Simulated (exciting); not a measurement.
# TiRh: equation of state with PBEsol

TiRh:

```
Rh Ti
1.0
     3.11520    0.00000    0.00000
     0.00000    3.11520    0.00000
     0.00000    0.00000    3.11520
Rh Ti
1 1
Direct
  0.00000 0.00000 0.00000
  0.50000 0.50000 0.50000
```

The cell comes from a database or a generator and needn't be the stable form of this composition.

```
Program                                  : exciting sodium
Task                                     : equation of state
Functional                               : PBEsol
Potentials or basis                      : all-electron LAPW+lo, shipped species files, valence relativity iora*
rgkmax                                   : 9
k mesh                                   : 9 × 9 × 9
Occupations                              : fermi-dirac, width 0.05 eV
Spin                                     : no spin polarisation
gmaxvr (cutoff of density and potential) : 14 1/bohr
lmaxapw (and lmaxmat)                    : 10
lmaxvr                                   : 8
nempty                                   : 18
Valence relativity                       : iora*
Muffin-tin radii                         : Rh 2.3, Ti 2.0 bohr
```

```
Equilibrium volume                      : 14.51 Å³/atom
Bulk modulus                            : 206 GPa
Pressure derivative of the bulk modulus : 4.3 (rough: it moves with the points fitted)
```

Energy against volume, from the lowest point:
```csv
volume (Å³/atom),energy (meV/atom)
14.209,4.12
14.511,0.00
14.813,4.07
15.116,15.31
15.418,33.17
15.720,56.65
16.023,85.55
```
